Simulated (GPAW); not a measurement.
# YHg (Pm-3m) in GPAW: convergence with plane-wave cutoff (eV)

Aim: find how far plane-wave cutoff (eV) must go before the results for YHg settle, at r2SCAN. This setting moves, with any that are tied to it; all else stays.

All numbers are computed with GPAW 26.7.0; they aren't measurements. Logs are shortened: lines on timing, memory, paths and dates and some standing lists are left out, and cuts for length are marked. The log counts tension as positive stress, the text compression.

### Step 1. Starting point

The structure is cubic, space group Pm-3m (No. 221). Conventional cell: a = 3.680 Å, b = 3.680 Å, c = 3.680 Å, α = 90.00°, β = 90.00°, γ = 90.00°. Hg (site symmetry m-3m) has 8 Y at 3.19 Å as nearest neighbours. Y (site symmetry m-3m) is surrounded by 8 Hg at 3.19 Å.

### Step 2. With plane-wave cutoff (eV) 200

Input file run.py:

```python
from ase.dft.bandgap import bandgap
from ase.io import read, write
from ase.units import GPa
from gpaw import GPAW, PW

atoms = read('POSCAR')

calc = GPAW(mode=PW(200),
            xc='MGGA_X_R2SCAN+MGGA_C_R2SCAN',
            kpts={'size': (7, 7, 7), 'gamma': True},
            occupations={'name': 'fermi-dirac', 'width': 0.05},
            nbands=22,
            convergence={'density': 1e-05, 'energy': 1e-05},
            maxiter=100,
            txt='gpaw.txt')
atoms.calc = calc
energy = atoms.get_potential_energy()
forces = atoms.get_forces()
stress = atoms.get_stress()
calc.write('gs.gpw')
write('result.traj', atoms)
print(f'Energy: {energy:.6f} eV')
print('Forces (eV/A):')
print(forces.round(4))
print('Stress (GPa):', (stress / GPa).round(3))
print('Fermi level:', round(calc.get_fermi_level(), 4), 'eV')
print(f'Gap: {bandgap(calc)[0]:.4f} eV, direct: {bandgap(calc, direct=True)[0]:.4f} eV')
```

Input file POSCAR:

```
YHg
1.0
    3.6800000000      0.0000000000      0.0000000000
    0.0000000000      3.6800000000      0.0000000000
    0.0000000000      0.0000000000      3.6800000000
Hg Y
1 1
Direct
    0.0000000000      0.0000000000      0.0000000000
    0.5000000000      0.5000000000      0.5000000000
```

Potentials or basis: GPAW PAW data sets (gpaw-data 1.2.1), pw.

On the command line:

```bash
OMP_NUM_THREADS=1 python run.py
```

Wall time 11 s (1 thread of Arm Neoverse V2, shared host); peak memory 0.33 GiB.

Results:

| Quantity | Value |
| --- | --- |
| Free energy | -32.1015 eV |
| Pressure | -3.9 GPa |
| Band gap on the k mesh | none (metal or under the smearing width) |

### Step 3. With plane-wave cutoff (eV) 250

run.py: that of step 2 with these lines changed.

```diff
@@ -7,3 +7,3 @@
 
-calc = GPAW(mode=PW(200),
+calc = GPAW(mode=PW(250),
             xc='MGGA_X_R2SCAN+MGGA_C_R2SCAN',
```

POSCAR is that of step 2.

Potentials or basis: GPAW PAW data sets (gpaw-data 1.2.1), pw.

On the command line:

```bash
OMP_NUM_THREADS=1 python run.py
```

Wall time 12 s (1 thread of Arm Neoverse V2, shared host); peak memory 0.33 GiB.

Results:

| Item | Value |
| --- | --- |
| Free energy | -32.8812 eV |
| Pressure | -8.3 GPa |
| Band gap on the k mesh | none (metal or under the smearing width) |

### Step 4. With plane-wave cutoff (eV) 300

run.py: that of step 3 with these lines changed.

```diff
@@ -7,3 +7,3 @@
 
-calc = GPAW(mode=PW(250),
+calc = GPAW(mode=PW(300),
             xc='MGGA_X_R2SCAN+MGGA_C_R2SCAN',
```

POSCAR is that of step 3.

On the command line:

```bash
OMP_NUM_THREADS=1 python run.py
```

Wall time 14 s (1 thread of Arm Neoverse V2, shared host); peak memory 0.33 GiB.

What came out:

* Free energy: -33.7117 eV
* Pressure: -6.9 GPa
* Band gap on the k mesh: none (metal or under the smearing width)

### Step 5. With plane-wave cutoff (eV) 350

run.py: that of step 4 with these lines changed.

```diff
@@ -7,3 +7,3 @@
 
-calc = GPAW(mode=PW(300),
+calc = GPAW(mode=PW(350),
             xc='MGGA_X_R2SCAN+MGGA_C_R2SCAN',
```

POSCAR is that of step 4.

On the command line:

```bash
OMP_NUM_THREADS=1 python run.py
```

Run time: 14 s. Hardware: 1 thread of Arm Neoverse V2, shared host; peak memory 0.33 GiB.

Results:

* Free energy: -34.1838 eV
* Pressure: -2.6 GPa
* Band gap on the k mesh: none (metal or under the smearing width)

### Step 6. With plane-wave cutoff (eV) 400

run.py: that of step 5 with these lines changed.

```diff
@@ -7,3 +7,3 @@
 
-calc = GPAW(mode=PW(350),
+calc = GPAW(mode=PW(400),
             xc='MGGA_X_R2SCAN+MGGA_C_R2SCAN',
```

POSCAR is that of step 5.

Potentials or basis: GPAW PAW data sets (gpaw-data 1.2.1), pw.

On the command line:

```bash
OMP_NUM_THREADS=1 python run.py
```

Wall time 26 s (1 thread of Arm Neoverse V2, shared host); peak memory 0.34 GiB.

Results:

```
Free energy            : -34.3717 eV
Pressure               : 0.2 GPa
Band gap on the k mesh : none (metal or under the smearing width)
```

### Step 7. With plane-wave cutoff (eV) 500

run.py: that of step 6 with these lines changed.

```diff
@@ -7,3 +7,3 @@
 
-calc = GPAW(mode=PW(400),
+calc = GPAW(mode=PW(500),
             xc='MGGA_X_R2SCAN+MGGA_C_R2SCAN',
```

POSCAR is that of step 6.

On the command line:

```bash
OMP_NUM_THREADS=1 python run.py
```

It took 24 s on 1 thread of Arm Neoverse V2, shared host; peak memory 0.35 GiB.

It converged, with:

| Item | Value |
| --- | --- |
| Free energy | -34.4528 eV |
| Pressure | 1.7 GPa |
| Band gap on the k mesh | none (metal or under the smearing width) |

### Step 8. With plane-wave cutoff (eV) 600

run.py: that of step 7 with these lines changed.

```diff
@@ -7,3 +7,3 @@
 
-calc = GPAW(mode=PW(500),
+calc = GPAW(mode=PW(600),
             xc='MGGA_X_R2SCAN+MGGA_C_R2SCAN',
```

POSCAR is that of step 7.

On the command line:

```bash
OMP_NUM_THREADS=1 python run.py
```

Wall time 42 s (1 thread of Arm Neoverse V2, shared host); peak memory 0.36 GiB.

The run converged. Its results:

| Property | Result |
| --- | --- |
| Free energy | -34.4641 eV |
| Pressure | 1.9 GPa |
| Band gap on the k mesh | none (metal or under the smearing width) |

### Step 9. With plane-wave cutoff (eV) 800

run.py: that of step 8 with these lines changed.

```diff
@@ -7,3 +7,3 @@
 
-calc = GPAW(mode=PW(600),
+calc = GPAW(mode=PW(800),
             xc='MGGA_X_R2SCAN+MGGA_C_R2SCAN',
```

POSCAR is that of step 8.

Potentials or basis: GPAW PAW data sets (gpaw-data 1.2.1), pw.

On the command line:

```bash
OMP_NUM_THREADS=1 python run.py
```

Wall time 50 s (1 thread of Arm Neoverse V2, shared host); peak memory 0.38 GiB.

Results (log left out):

```yaml
Free_energy: -34.4692 eV
Pressure: 2.0 GPa
Band_gap_on_the_k_mesh: none (metal or under the smearing width)
```

### Step 10. With plane-wave cutoff (eV) 1000

run.py: that of step 9 with these lines changed.

```diff
@@ -7,3 +7,3 @@
 
-calc = GPAW(mode=PW(800),
+calc = GPAW(mode=PW(1000),
             xc='MGGA_X_R2SCAN+MGGA_C_R2SCAN',
```

POSCAR is that of step 9.

Potentials or basis: GPAW PAW data sets (gpaw-data 1.2.1), pw.

On the command line:

```bash
OMP_NUM_THREADS=1 python run.py
```

gpaw.txt:

```text
__  _  _
 | _ |_)|_||  |
 |__||  | ||/\| - 26.7.0

Input parameters:
  mode=PW(ecut=1000.0),
  convergence={'density': 1e-05, 'energy': 1e-05},
  kpts=MonkhorstPack(size=(7, 7, 7), gamma=True),
  maxiter=100,
  nbands=22,
  occupations=Occupations(name='fermi-dirac', width=0.05),
  xc=XC(name='MGGA_X_R2SCAN+MGGA_C_R2SCAN')

Diagonalizing LCAO Hamiltonian
Converting LCAO to pw mode
   .--------.
  /|        |
 * |        |
 | |        |
 | |  Y     |
 | .--------.
 |/        /
 Hg-------*

Atoms  # Å, Bohr magnetons
|   | symbol |        x |        y |        z |    initial magnetic moments |
|---|--------|----------|----------|----------|-----------------------------|
| 0 |     Hg | 0.000000 | 0.000000 | 0.000000 | ( 0.0000,  0.0000,  0.0000) |
| 1 |      Y | 1.840000 | 1.840000 | 1.840000 | ( 0.0000,  0.0000,  0.0000) |

Unit cell  # Å
| periodic |        x |        y |        z |  lengths |    angles |
|----------|----------|----------|----------|----------|-----------|
|      yes | 3.680000 | 0.000000 | 0.000000 | 3.680000 | 90.000000 |
|      yes | 0.000000 | 3.680000 | 0.000000 | 3.680000 | 90.000000 |
|      yes | 0.000000 | 0.000000 | 3.680000 | 3.680000 | 90.000000 |

Number of symmetries: 48
Symmetry operations  # r_c * U_cc + t_c -> r_c
|    | kind |            matrix            |
|----|------|------------------------------|
|  0 |  E   |  1, 0, 0,  0, 1, 0,  0, 0, 1 |
|  1 |  σ   |  1, 0, 0,  0, 1, 0,  0, 0,-1 |
|  2 |  σ   |  1, 0, 0,  0, 0, 1,  0, 1, 0 |
|  3 |  C4  |  1, 0, 0,  0, 0, 1,  0,-1, 0 |
|  4 |  C4  |  1, 0, 0,  0, 0,-1,  0, 1, 0 |
|  5 |  σ   |  1, 0, 0,  0, 0,-1,  0,-1, 0 |
|  6 |  σ   |  1, 0, 0,  0,-1, 0,  0, 0, 1 |
|  7 |  C2  |  1, 0, 0,  0,-1, 0,  0, 0,-1 |
|  8 |  σ   |  0, 1, 0,  1, 0, 0,  0, 0, 1 |
|  9 |  C2  |  0, 1, 0,  1, 0, 0,  0, 0,-1 |
| 10 |  C3  |  0, 1, 0,  0, 0, 1,  1, 0, 0 |
| 11 |  S6  |  0, 1, 0,  0, 0, 1, -1, 0, 0 |
| 12 |  S6  |  0, 1, 0,  0, 0,-1,  1, 0, 0 |
| 13 |  C3  |  0, 1, 0,  0, 0,-1, -1, 0, 0 |
| 14 |  C4  |  0, 1, 0, -1, 0, 0,  0, 0, 1 |
| 15 |  S4  |  0, 1, 0, -1, 0, 0,  0, 0,-1 |
| 16 |  C3  |  0, 0, 1,  1, 0, 0,  0, 1, 0 |
| 17 |  S6  |  0, 0, 1,  1, 0, 0,  0,-1, 0 |
| 18 |  σ   |  0, 0, 1,  0, 1, 0,  1, 0, 0 |
| 19 |  C4  |  0, 0, 1,  0, 1, 0, -1, 0, 0 |
| 20 |  C2  |  0, 0, 1,  0,-1, 0,  1, 0, 0 |
| 21 |  S4  |  0, 0, 1,  0,-1, 0, -1, 0, 0 |
| 22 |  S6  |  0, 0, 1, -1, 0, 0,  0, 1, 0 |
| 23 |  C3  |  0, 0, 1, -1, 0, 0,  0,-1, 0 |
| 24 |  S6  |  0, 0,-1,  1, 0, 0,  0, 1, 0 |
| 25 |  C3  |  0, 0,-1,  1, 0, 0,  0,-1, 0 |
| 26 |  C4  |  0, 0,-1,  0, 1, 0,  1, 0, 0 |
| 27 |  σ   |  0, 0,-1,  0, 1, 0, -1, 0, 0 |
| 28 |  S4  |  0, 0,-1,  0,-1, 0,  1, 0, 0 |
| 29 |  C2  |  0, 0,-1,  0,-1, 0, -1, 0, 0 |
| 30 |  C3  |  0, 0,-1, -1, 0, 0,  0, 1, 0 |
| 31 |  S6  |  0, 0,-1, -1, 0, 0,  0,-1, 0 |
| 32 |  C4  |  0,-1, 0,  1, 0, 0,  0, 0, 1 |
| 33 |  S4  |  0,-1, 0,  1, 0, 0,  0, 0,-1 |
| 34 |  S6  |  0,-1, 0,  0, 0, 1,  1, 0, 0 |
| 35 |  C3  |  0,-1, 0,  0, 0, 1, -1, 0, 0 |
| 36 |  C3  |  0,-1, 0,  0, 0,-1,  1, 0, 0 |
| 37 |  S6  |  0,-1, 0,  0, 0,-1, -1, 0, 0 |
| 38 |  σ   |  0,-1, 0, -1, 0, 0,  0, 0, 1 |
| 39 |  C2  |  0,-1, 0, -1, 0, 0,  0, 0,-1 |
| 40 |  σ   | -1, 0, 0,  0, 1, 0,  0, 0, 1 |
| 41 |  C2  | -1, 0, 0,  0, 1, 0,  0, 0,-1 |
| 42 |  C2  | -1, 0, 0,  0, 0, 1,  0, 1, 0 |
| 43 |  S4  | -1, 0, 0,  0, 0, 1,  0,-1, 0 |
| 44 |  S4  | -1, 0, 0,  0, 0,-1,  0, 1, 0 |
| 45 |  C2  | -1, 0, 0,  0, 0,-1,  0,-1, 0 |
| 46 |  C2  | -1, 0, 0,  0,-1, 0,  0, 0, 1 |
| 47 |  i   | -1, 0, 0,  0,-1, 0,  0, 0,-1 |

BZ-sampling:
  Number of BZ points: 343
  Number of IBZ points: 20

  Monkhorst-Pack size: [7, 7, 7]
  Monkhorst-Pack shift: [0, 0, 0]

K-points  # in reciprocal-cell coordinates
|     |                                coordinates |     weight |
|-----|--------------------------------------------|------------|
|   0 | (  0.00000000,   0.00000000,   0.00000000) | 0.00291545 |
|   1 | (  0.14285714,   0.00000000,   0.00000000) | 0.01749271 |
|   2 | (  0.14285714,   0.14285714,   0.00000000) | 0.03498542 |
|   3 | (  0.14285714,   0.14285714,   0.14285714) | 0.02332362 |
|   4 | (  0.28571429,   0.00000000,   0.00000000) | 0.01749271 |
|   5 | (  0.28571429,   0.14285714,   0.00000000) | 0.06997085 |
|   6 | (  0.28571429,   0.14285714,   0.14285714) | 0.06997085 |
|   7 | (  0.28571429,   0.28571429,   0.00000000) | 0.03498542 |
|   8 | (  0.28571429,   0.28571429,   0.14285714) | 0.06997085 |
|   9 | (  0.28571429,   0.28571429,   0.28571429) | 0.02332362 |
| ... |                                            |            |
|  19 | (  0.42857143,   0.42857143,   0.42857143) | 0.02332362 |

Plane wave coefficients: 3695
Cutoff: 1000.0 eV

Spin-components: 1 (collinear spins)
Bands:           22
Projectors:      12
Spin-degeneracy: 2
Datatype:        complex128

Parallelization:
  kpt:    1
  domain: 1
  band:   1

Density:
  Valence electrons: 29.0
  Components: 1
  Grid points: [27 27 27]
  Charge: 0.0  # |e|

Potential:
  Grid points: [27 27 27]

species:
  Hg:
    name:    Mercury
    Z:       80.0
    valence: 18
    core:    62
    charge:  0.0  # [|e|]
    compensation charges:
      type: gauss
      rc: 0.41  # [Å]
      lmax: 2
    cutoffs:
      filter: 2.17  # [Å]
      core: 2.06  # [Å]
    projectors
    | kind |    occ | energy [eV] | rcut [Å] |
    |------|--------|-------------|----------|
    |   6s |  2.000 |      -6.783 |    1.307 |
    |   5p |  6.000 |     -66.572 |    1.291 |
    |   6p |  0.000 |      -1.056 |    1.291 |
    |   5d | 10.000 |      -9.891 |    1.302 |
    |    s |        |      20.429 |    1.307 |
    |    d |        |      17.320 |    1.302 |

    Using partial waves for Hg as LCAO basis

  Y:
    name:    Yttrium
    Z:       39.0
    valence: 11
    core:    28
    charge:  0.0  # [|e|]
    compensation charges:
      type: gauss
      rc: 0.40  # [Å]
      lmax: 2
    cutoffs:
      filter: 2.39  # [Å]
      core: 1.70  # [Å]
    projectors
    | kind |    occ | energy [eV] | rcut [Å] |
    |------|--------|-------------|----------|
    |   4s |  2.000 |     -47.973 |    1.328 |
    |   5s |  2.000 |      -4.101 |    1.328 |
    |   4p |  6.000 |     -27.921 |    1.318 |
    |   5p |  0.000 |      -1.441 |    1.318 |
    |   4d |  1.000 |      -2.517 |    1.286 |
    |    d |        |      24.695 |    1.286 |

    Using partial waves for Y as LCAO basis

Reference energy: -625247.162660  # eV

eigensolver:
  PPCG
  Converge bands: occupied
  niter=2

density mixing:
  MSR1-Mixer
  Pratt-step length: 0.05
  Maximum mixing coefficient: 0.75
  Old densities: 10
  SVD Regularization: 0.005
  Good broyden scale: 1.0
  Trust region scale: 1.0
  Backstep threshold: 4.0
  History deletion threshold: 6.0
  Fourier metric: weight=20.0, sigma=0.015

occupation numbers:
  Fermi-Dirac:
    width: 0.0500  # eV

poisson solver:
  ecut: 8000.0  # eV

xc functional:
  name: MGGA_X_R2SCAN+MGGA_C_R2SCAN with 2 nearest neighbor stencil

convergence criteria:
- Maximum integral of absolute [dens]ity change: 1e-05 electrons / valence electron
- Maximum [total energy] change in last 3 cyles: 1e-05 eV / valence electron
- Maximum integral of absolute [eigenst]ate change: 4e-08 eV^2 / valence electron
maximum number of iterations: 100

SCF iterations
|iter     | |      energy | eigst |  dens |
|---------|-|-------------|-------|-------|
|iter:   1| |  -41.639865 | +0.05 |       |
|iter:   2| |  -34.452010 | -1.29 | -1.34 |
|iter:   3| |  -34.415472 | -2.34 | -1.41 |
|iter:   4| |  -34.420440 | -2.36 | -1.56 |
|iter:   5| |  -34.450344 | -2.77 | -1.91 |
|iter:   6| |  -34.469488 | -2.66 | -2.18 |
|iter:   7| |  -34.468065 | -4.09 | -2.61 |
|iter:   8| |  -34.466769 | -4.39 | -2.72 |
|iter:   9| |  -34.466538 | -4.80 | -2.96 |
|iter:  10| |  -34.466466 | -5.20 | -3.37 |
|iter:  11| |  -34.466465c| -6.82 | -4.35 |
|iter:  12| |  -34.466464c| -7.70c| -4.74 |
|iter:  13| |  -34.466464c| -7.95c| -5.36c|

Converged in 13 steps
Energy contributions relative to reference atoms: (reference = -625247.162660)

Energy contributions:
  Kinetic:          18.869914
  Coulomb:         -13.680827
  Zero:             -2.346887
  External:          0.000000
  Xc:              -37.305372
  Entropy:          -0.006584
  Spinorbit:         0.000000
  ----------------------------
  Free energy:     -34.469756
  Extrapolated:    -34.466464

dipole moment: (-12.956816, -12.956816, -12.956816)  # |e|*Ang

Fermi level: 8.417
Eigenvalues  # (at kpt = [0.000, 0.000, 0.000])
| band index |      eig [eV] | occ [0-2] |
|------------|---------------|-----------|
|          0 |       -57.441 |     2.000 |
|        ... |               |           |
|          5 |       -15.738 |     2.000 |
|          6 |       -15.738 |     2.000 |
|          7 |         0.019 |     2.000 |
|          8 |         0.061 |     2.000 |
|          9 |         0.061 |     2.000 |
|         10 |         0.691 |     2.000 |
[... 9 lines left out ...]
|         20 |        12.997 |     0.000 |
|         21 |        17.217 |     0.000 |

No gap
No difference between direct/indirect transitions

Forces  # eV/Ang
|       x |       y |        z |
|---------|---------|----------|
| 0.00000 | 0.00000 |  0.00000 |  # Hg   0
| 0.00000 | 0.00000 | -0.00000 |  # Y    1

Stress tensor  # eV/Ang^3
|         x |         y |         z |
|-----------|-----------|-----------|
| -0.012221 | -0.000000 |  0.000000 |
| -0.000000 | -0.012221 |  0.000000 |
|  0.000000 |  0.000000 | -0.012221 |

# Writing to gs.gpw (mode='')
```

stdout:

```text
Energy: -34.466464 eV
Forces (eV/A):
[[ 0.  0.  0.]
 [ 0.  0. -0.]]
Stress (GPa): [-1.958 -1.958 -1.958  0.     0.    -0.   ]
Fermi level: 8.4174 eV
Gap: 0.0000 eV, direct: 0.0000 eV
```

Wall time 77 s (1 thread of Arm Neoverse V2, shared host); peak memory 0.4 GiB.

What came out:

* Free energy: -34.4698 eV
* Pressure: 2.0 GPa
* Band gap on the k mesh: none (metal or under the smearing width)

### Step 11. Result

```
plane-wave cutoff (eV)  energy less the tightest run, at zero smearing (meV/atom)  pressure (GPa)  SCF cycles  CPU time (s)  peak memory (GiB)
                   200                                                    1184.05           -3.93          12            11               0.33
                   250                                                     794.22           -8.30          12            12               0.33
                   300                                                     379.00           -6.87          13            14               0.33
                   350                                                     142.98           -2.65          13            14               0.33
                   400                                                      49.06            0.15          13            26               0.34
                   500                                                       8.46            1.74          13            24               0.35
                   600                                                       2.81            1.89          13            42               0.36
                   800                                                       0.27            1.95          13            49               0.38
                  1000                                                       0.00            1.96          13            77                0.4
```

Against the tightest run, the energy stays within 1 meV/atom from 800 on; the pressure stays within 0.1 GPa from 600 on. The tightest run that finished is the yardstick and may itself not be fully converged.

Caveats: the PAW data sets were made with another functional, which shifts forces and pressure a little.
